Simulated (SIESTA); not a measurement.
ZrO2:

```xyz
6
Lattice="4.8677 0.0000 0.0000 0.0000 4.8677 0.0000 0.0000 0.0000 3.2588" Properties=species:S:1:pos:R:3 pbc="T T T"
Zr    2.4339    2.4339    1.6294
Zr    0.0000    0.0000    0.0000
O     1.4876    3.3801    0.0000
O     3.9214    3.9214    1.6294
O     0.9463    0.9463    1.6294
O     3.3801    1.4876    0.0000
```

Measurements of this composition are mostly on another form, of space group No. 14.

Base run:

```yaml
Program: SIESTA 5.4.2
Functional: PBEsol
Potentials_or_basis: PseudoDojo 0.4 standard (PBEsol files)
Basis: DZP (energy shift 0.003 Ry; two zetas on semicore shells)
Grid_cutoff: 800 Ry
Energy_shift: 0.003 Ry
k_mesh: 6 × 6 × 8
Occupations: fermi-dirac, width 0.05 eV
Spin: no spin polarisation
```

Its results: band gap on the k mesh 3.32 eV, indirect (least direct gap 3.34 eV); pressure 2.6 GPa.

**Question.** The run is repeated on the same cell with these changes: functional from PBEsol to LDA; potentials or basis from PseudoDojo 0.4 standard (PBEsol files) to PseudoDojo 0.4 standard (LDA files). What comes out?

**Answer.** Band gap on the k mesh 3.29 eV, indirect (least direct gap 3.30 eV); pressure -1.7 GPa.

Caveats: the basis of atomic orbitals isn't converged, which shifts pressures, moduli and gaps.

Wall time of the runs with 6 atoms in the input: LDA band structure, 7.2 min; PBEsol band structure, 7.4 min. They ran on one thread of Intel Xeon at 2.5 GHz (Skylake/Cascade Lake). Launch command: `siesta ZrO2.fdf > ZrO2.out 2>&1`. Each time covers all that its run computed. The hosts were shared with other jobs, which can slow a run.
